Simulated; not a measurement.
**Calculated with an electronic-structure code: HfRu, single run**

The input file (plane waves):

```yaml
crystal:
  lattice:
    - [3.282332, 0.0, 0.0]
    - [0.0, 3.282332, 0.0]
    - [0.0, 0.0, 3.282332]
  atoms:
    - { symbol: Ru, position: [0.5, 0.5, 0.5] }
    - { symbol: Hf, position: [0.0, 0.0, 0.0] }
  symmetry: { tolerance: 0.0003 }
kpoints:
  mp_grid: { grid: [8, 8, 8], shift: [0, 0, 0] }
magnetization:
  spin_polarized: false
scf:
  occupations: { method: cold, width: 0.2874 }
hamiltonian:
  pseudopotentials: { kind: paw }
  xc: r2scan
  hubbard:
    projectors: all-electron-ortho-atomic
    sites: [{ species: Ru, l: d, u_eff: 1.7 }]
basis:
  ecutwfc: 500
output:
  forces: true
  stress: true
  eigenvalues: true
  write_density: true
  write_potential: true
  elf: true
  volumetric_format: npy
```

Run with:

```bash
dft run input.yaml --threads 1 --pin off --max-ram 2560MiB --backend cpu --events-out ev --progress --plain --runs-dir out
```

Origin of the cell: a database entry, scaled a little.

Output (shortened):

```
SCF iter   1: F=—  HF=-21629.569798 eV  Δρ=2.78e-1  dr2=4.84e1  dr2_τ=2.27e0
SCF iter   2: F=—  HF=-21623.593028 eV  S|Δr|=    0.00e0  Δρ=7.45e-2  dr2=3.03e0  dr2_τ=2.90e0  defer=18
SCF iter   3: F=—  HF=-21623.727647 eV  S|Δr|=    0.00e0  Δρ=3.07e-2  dr2=1.42e-1  dr2_τ=1.07e-2  defer=11
SCF iter   4: F=—  HF=-21623.909074 eV  S|Δr|=    0.00e0  Δρ=1.71e-2  dr2=9.40e-2  dr2_τ=7.36e-3  defer=11
SCF iter   5: F=—  HF=-21623.933764 eV  S|Δr|=    0.00e0  Δρ=4.82e-3  dr2=5.85e-3  dr2_τ=5.58e-4  defer=10
SCF iter   6: F=—  HF=-21623.934813 eV  S|Δr|=    0.00e0  Δρ=1.31e-3  dr2=5.48e-4  dr2_τ=3.76e-5  defer=8
SCF iter   7: F=—  HF=-21623.934795 eV  S|Δr|=    0.00e0  Δρ=5.70e-4  dr2=1.55e-4  dr2_τ=2.00e-5  defer=8
SCF iter   8: F=—  HF=-21623.934781 eV  S|Δr|=    0.00e0  Δρ=1.79e-4  dr2=8.29e-6  dr2_τ=8.06e-7  defer=8
SCF iter   9: F=—  HF=-21623.934783 eV  S|Δr|=    0.00e0  Δρ=3.57e-5  dr2=1.67e-7  dr2_τ=1.58e-8  defer=8
SCF iter  10: F=-21623.934783 eV  HF=-21623.934783 eV  S|Δr|=    0.00e0  Δρ=4.97e-6  dr2=7.85e-9  dr2_τ=8.88e-10
SCF 1 converged in 10 iterations: F = -21623.934783 eV  dr2 = 7.85e-9
SCF converged after 10 iterations
Stability not checked: this state was not tested for a lower state beside it, because cold or Methfessel-Paxton smearing, or corrected tetrahedra, fill the levels in a way that the test cannot read (fill_not_monotonic; […]
Free energy (F): -21623.934783 eV
Harris-Foulkes:  -21623.934783 eV  (|F-HF|=1.91e-9)
Internal energy: -21623.930333 eV  (E = F + TS)
E sigma→0 (E₀):  -21623.933300 eV
Entropy (-TS):   -0.004449 eV (-2.225 meV/atom)
Fermi energy:    21.624324 eV
--- Per-component energies (eV) ---
  E_band       = -38.996504
  E_kinetic    = 937.233188
  E_local      = -6257.076751  (includes V_loc(G=0)·N_el)
  E_nonlocal   = -904.275658
  E_hartree    = 2762.242925
  E_xc         = -467.547390
  E_vxc        = -559.994957  (∫ρ·V_xc dr)
  E_hubbard    = 1.475286  (on-site DFT+U / exact-exchange correction)
  E_vhub       = -3.380259  (the Hubbard potential's part of the band-sum identity)
  E_paw        = -10432.031718  (= ΣΔE_a)
  E_vpaw       = 1190.767764  (= ΣTr[D̂ρ^β])
  E_aug_tail   = 0.000094  (compensation charges beyond the density's cutoff)
  E_vtau       = 33.243407  (kinetic-family band-sum trace: ∫τ·v_τ [+ j·A + Jᵃ·Aᵃ] dr)
  E_ewald      = -7263.960876
  E_core_change = 0.010566  (= ΣΔE_core)
  E_smearing   = -0.004449  (= −TS)
  Σ components = -21623.934783   (vs F -21623.934783, Δ=0.00e0)
--- Forces (eV/Å), atoms counted from 1 ---
  atom   1  Ru     0.000000    -0.000000     0.000000
  atom   2  Hf    -0.000000     0.000000     0.000000
  max |Σ_I F_I| component: 0.0 eV/Å
--- Stress (GPa, compression-positive) ---
       -8.487963      -0.000000       0.000000
        0.000000      -8.487963       0.000000
        0.000000       0.000000      -8.487963
  P = ⅓ Tr σ = -8.4880 GPa (-84.880 kbar)
Occupation matrices written to <dir>
```

Caveats: no moments, though an odd count or open d shells may carry them; no spin-orbit coupling, though heavy elements are present; wide smearing.

It ran for 4 s of wall time on 1 CPU thread(s) of a shared host, from the program's own first density.
